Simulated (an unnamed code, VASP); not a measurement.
# One calculation of RbCl, two programs

```xyz
2
Lattice="3.9360 0.0000 0.0000 0.0000 3.9360 0.0000 0.0000 0.0000 3.9360" Properties=species:S:1:pos:R:3 pbc="T T T"
Rb    0.0000    0.0000    0.0000
Cl    1.9680    1.9680    1.9680
```

Measurements of this composition are mostly on another form, of space group No. 225.

Alike in both runs: task relaxation of cell and atoms; functional LDA; k mesh 6 × 6 × 6; occupations gaussian, width 0.02 eV; no spin polarisation.

|  | VASP | unnamed code |
| --- | --- | --- |
| version | VASP 6.6.1 | unnamed code |
| potentials or method | VASP PAW LDA potentials, release 64 (Rb_sv, Cl) | scalar-relativistic, plane waves, PAW |
| plane-wave cutoff (eV) | 600 | 420 |
| valence electrons in the cell | 16 | 16 |

|  | VASP | unnamed code | unnamed code less VASP |
| --- | --- | --- | --- |
| gap on the k mesh at the Fermi level, each at its own relaxed structure (eV) | 5.10 | 5.10 | +0.007 |
| relaxed volume (Å³/atom) | 27.20 | 27.11 | -0.097 |
| relaxed cell length with the largest relative difference (Å) | 3.789 | 3.785 | -0.0045 |
| energy change over the relaxation (meV/atom) | -26 | -28 | -1.5 |

A k mesh can miss the band edges. As with any semilocal functional, this LDA gap is likely too small.
